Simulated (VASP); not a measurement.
## NbB2: relaxation of cell and atoms with PBEsol

The system is NbB2.

```
Nb B
1.0
     3.09657    0.00000    0.00000
    -1.54829    2.68171    0.00000
     0.00000    0.00000    3.28453
Nb B
1 2
Cartesian
  -1.5483 2.6817 0.0000
  0.0000 1.7878 1.6423
  1.5483 0.8939 1.6423
```

| Quantity | Value |
| --- | --- |
| Program | VASP 6.6.1 |
| Task | relaxation of cell and atoms |
| Functional | PBEsol |
| Potentials or basis | VASP PAW PBE potentials, release 64 (Nb_sv, B) |
| Cutoff | 520 eV |
| k mesh | 21 × 21 × 18 |
| Occupations | gaussian, width 0.1 eV |
| Spin | no spin polarisation |
| Further INCAR settings | ALGO = Normal; EDIFF = 1e-07; IBRION = 2; EDIFFG = -0.002; NSW = 80; ISIF = 3 |

* Pressure after relaxing: 0.0 GPa
* Band gap on the k mesh: none (metal or under the smearing width)

Final structure:
```yaml
crystal:
  lattice:
    - [3.09657, 0.00000, 0.00000]
    - [-1.54829, 2.68171, 0.00000]
    - [0.00000, 0.00000, 3.28453]
  atoms:
    - { symbol: Nb, position: [0.00000, 0.00000, 0.00000] }
    - { symbol: B, position: [0.33333, 0.66667, 0.50000] }
    - { symbol: B, position: [0.66667, 0.33333, 0.50000] }
```

Levels at points of the mesh, in eV from the Fermi level:
```csv
k point,band 7,band 8,band 9,band 10,band 11,band 12
"(0.00, 0.00, 0.00)",-4.46,-4.39,-3.13,1.24,1.24,3.22
"(0.00, 0.00, 0.50)",-2.05,-2.05,-1.91,-1.91,-1.23,-1.23
```

Wall time 100 s on 1 thread of Intel(R) Xeon(R) Platinum 8259CL CPU @ 2.50GHz (Skylake/Cascade Lake) (shared host), peak memory 0.29 GiB.

Caveat: the relaxation stopped at its first step, so nothing moved; the PAW data sets were made with another functional, which shifts forces and pressure a little.
